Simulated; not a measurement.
**GeP and GeAs: one element swapped**

```
P Ge
1.0
     0.00000    3.58604    0.00000
     3.58604    0.00000    0.00000
     1.79302    1.79302   -2.81478
P Ge
1 1
Direct
  0.41400 0.41400 0.17200
  0.00000 0.00000 0.00000
```

All energies were calculated with an electronic-structure code (PBE; 420 eV; 12×12×12 Γ-centred mesh; fermi-dirac occupations of width 0.078 eV). Spin: none. Single points at fixed atoms.

Now every P is replaced by As on the same fractional sites, and the cell goes from 18.10 to 20.70 Å³ an atom (a = 3.750 Å, b = 3.750 Å, c = 3.962 Å, α = 61.75°, β = 61.75°, γ = 90.00°; 11×11×11 Γ-centred mesh, gaussian occupations of width 0.133 eV).

Task: What changes?

Result: The runs give:

```
                  quantity    GeP   GeAs
            pressure (GPa)    1.3    1.3
formation energy (eV/atom)  0.043  0.061
```

Mean Bader charges in e: P -0.59 becomes As -0.38; Ge +0.59 → +0.38. As is about as electronegative as P (Pauling 2.18 against 2.19), in the same group; its site ends 0.22 e more positive, which electronegativity alone doesn't explain; the Ge atoms balance it. Neither shows a clear gap on its mesh.

Origins: GeP, a known structure type with other elements put in, at an estimated volume; GeAs, a database entry at a slightly scaled volume. An invented cell need not be a known compound.

Caveats: atoms and cells are not relaxed; pressure is positive in compression; a dash marks a value that doesn't apply or isn't given.

Run times: of two timed runs behind this (inputs of 2 atoms), the shorter took 26 s of wall time and the longer 29 s, on one thread (processor not recorded). The program was a development build.
